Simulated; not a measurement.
## CdPb$_{3}$: what symmetry allows forces and stress to be

```
Cd Pb
1.0
    -2.35208    2.35208    5.06709
     2.35208   -2.35208    5.06709
     2.35208    2.35208   -5.06709
Cd Pb
1 3
Direct
  0.01210 0.01210 0.00000
  0.74033 0.24033 0.50000
  0.24033 0.74033 0.50000
  0.50724 0.50724 0.00000
```

All numbers below come from DFT PBE, scalar-relativistic, plane waves, PAW.

Cutoff 420 eV; k points 12×12×12 on the computed 4-atom cell (Γ-centred); Gaussian smearing, width 0.10 eV; no spin polarisation.

This distorted cell has space group I4mm, with 8 operations.

Question: Without a calculation: in which directions can each atom feel a force?

Answer: A force must be left unchanged by every operation that keeps its atom in place, so it lies in the space that those operations leave fixed. Atoms that the group maps onto each other feel forces of one size.
| atom | site symmetry | operations at the site | equivalent to atom | allowed force (Cartesian) |
| --- | --- | --- | --- | --- |
| Cd1 | 4mm | 8 | 1 | along (0.00, 0.00, 1.00) |
| Pb2 | 2mm. | 4 | 2 | along (0.00, 0.00, 1.00) |
| Pb3 | 2mm. | 4 | 2 | along (0.00, 0.00, 1.00) |
| Pb4 | 4mm | 8 | 4 | along (0.00, 0.00, 1.00) |

That leaves 3 independent force components of 12, tied by 1 condition that the forces sum to zero, so 2 remain. A relaxation in this cell that keeps the symmetry moves the atoms in these directions alone.

Question: And the stress tensor?

Answer: It must be invariant under the point group, which leaves 2 independent components: yz, xz, xy vanish; xx = yy.

Question: Do the computed values obey this?

Answer: Yes. Forces (eV/Å):
```
Cd1  0.000  0.000 -0.361
Pb2  0.000  0.000  0.472
Pb3  0.000  0.000  0.472
Pb4  0.000  0.000 -0.583
```

Stress (GPa, compression positive, xx yy zz yz xz xy): 4.16 4.16 3.67 0.00 0.00 0.00. The program imposes the same operations on density, forces and stress, so this confirms the analysis and is no independent test of the calculation.

Spin–orbit coupling is left out, which can shift energies with elements as heavy as these.

Run time: the PBE single point behind this (4 atoms in its input) needed 2.7 min of wall time on one thread (processor not recorded). The command was `dft run input.yaml --threads 1 --pin off --max-ram 1331MiB --backend cpu --events-out ev --progress --plain --runs-dir out`. The program was a development build.
